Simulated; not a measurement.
# H5NO: ¹⁷O NMR of the central transition

Cell: a Materials Project structure (computed, not necessarily an observed phase).

Space group P2_12_12_1 (No. 19); a = 5.0854, b = 6.1960, c = 7.8345 Å.

| site | Wyckoff | site symmetry | x | y | z |
| --- | --- | --- | --- | --- | --- |
| H1 | 4a | 1 | 0.7508 | 0.7157 | 0.3617 |
| H2 | 4a | 1 | 0.7425 | 0.6991 | 0.5636 |
| H3 | 4a | 1 | 0.4206 | 0.4230 | 0.3743 |
| H4 | 4a | 1 | 0.7600 | 0.3038 | 0.5940 |
| H5 | 4a | 1 | 0.0962 | 0.4219 | 0.3761 |
| N | 4a | 1 | 0.7417 | 0.8364 | 0.1638 |
| O | 4a | 1 | 0.7621 | 0.6101 | 0.4616 |

One atom of each set is listed.

Method: Kohn–Sham DFT, PBE, plane waves and PAW, scalar-relativistic, 420 eV cutoff, Γ-centred 4×4×3 k-points, Fermi–Dirac smearing 0.02 eV.

¹⁷O has I = 5/2 and Q = -25.58 mb (Pyykkö 2018); at 11.7 T its Larmor frequency is ν₀ = 67.6 MHz. Only the quadrupole interaction is simulated: positions count from each site's isotropic chemical shift, and shift anisotropy, dipolar and J coupling are left out.

Problem. Simulate the second-order pattern (static powder, Gaussian broadening 3 kHz) of site O (2 H at 0.98–1.02 Å, angle 105°).

Solution. The calculation gives C_Q = 8.48 MHz and η = 0.91, so ν_Q = 1.27 MHz and the centre of gravity lies at -121 ppm (-8.15 kHz).

offset (kHz), height and a bar:
```
   -44.67          0 
   -42.90          1 
   -41.13         10 ###
   -39.36         22 #######
   -37.59         27 ########
   -35.82         28 ########
   -34.05         28 #########
   -32.28         29 #########
   -30.51         30 #########
   -28.75         31 #########
   -26.98         32 ##########
   -25.21         33 ##########
   -23.44         35 ##########
   -21.67         36 ###########
   -19.90         38 ###########
   -18.13         39 ############
   -16.36         41 ############
   -14.59         44 #############
   -12.82         46 ##############
   -11.05         50 ###############
    -9.28         54 ################
    -7.51         59 ##################
    -5.74         66 ####################
    -3.97         79 ########################
    -2.20         94 ############################
    -0.43         98 #############################
     1.34        100 ##############################
     3.11         89 ###########################
     4.88         63 ###################
     6.65         41 ############
     8.42         32 ##########
    10.19         29 #########
    11.96         28 ########
    13.73         26 ########
    15.50         25 #######
    17.26         24 #######
    19.03         19 ######
    20.80          8 ###
    22.57          1 
    24.34          0
```

The largest force is 0.3 eV/Å, so the atoms aren't at the calculated equilibrium and relaxing them would move these values.

Run time: the run behind this (28 atoms in its input) took 40 s of wall time on one thread of Arm Neoverse V1. The command was `dft run input.yaml --threads 1 --pin off --max-ram 2560MiB --backend cpu --events-out ev --progress --plain --runs-dir out`. The host was shared, and the program was a development build.
